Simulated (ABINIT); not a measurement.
Crystal: CoIr.

```
CELL_PARAMETERS angstrom
2.67464 0.00000 0.00000
-1.33732 2.31631 0.00000
0.00000 0.00000 4.10252
ATOMIC_POSITIONS crystal
Ir 0.66667 0.33333 0.50000
Co 0.00000 0.00000 0.00000
```

The cell comes from a database or a generator and needn't be the stable form of this composition.

```yaml
Program: ABINIT 10.8.3 (patched build)
Task: relaxation of cell and atoms
Functional: PBEsol
Potentials_or_basis: JTH PAW PBE v2.0
Cutoff: 707 eV
k_mesh: 9 × 9 × 6
Occupations: fermi-dirac, width 0.05 eV
Spin: collinear spin, ferromagnetic start
Starting_moments: "[0.6, 2.0] μB"
```

At the start: pressure -5.2 GPa; volume 12.71 Å³/atom.

Q: How do energy, volume and symmetry change on relaxing?

A: Over 5 steps the energy falls by 4.2 meV/atom and the volume is 12.48 Å³/atom (-1.8 %); space group P-6m2 (No. 187, to 0.05 Å); moment 1.60 μB per cell.

The path:
```csv
step,energy change (eV),largest force (eV/Å),pressure (GPa),volume (Å³)
1,0.0000,0.0000,-5.22,25.42
2,-0.0080,0.0000,-0.69,25.01
3,-0.0083,0.0000,0.08,24.95
4,-0.0083,0.0000,0.10,24.95
5,-0.0083,0.0000,0.00,24.96
```

Final structure:
```
Ir Co
1.0
     2.65356    0.00000    0.00000
    -1.32678    2.29805    0.00000
     0.00000    0.00000    4.09329
Ir Co
1 1
Direct
  0.66667 0.33333 0.50000
  0.00000 0.00000 0.00000
```

Caveat: small starting moments can end in a higher magnetic state in this program; the PAW data sets were made with another functional, which shifts forces and pressure a little; the atomic spheres overlap.

Run time: the PBEsol cell relaxation behind this (2 atoms in its input) took 3.4 min on 4 MPI ranks of Arm Neoverse V2. Command: `mpirun --bind-to none -np 4 abinit run.abi > log 2>&1`. The host was shared with other jobs, which can slow a run.
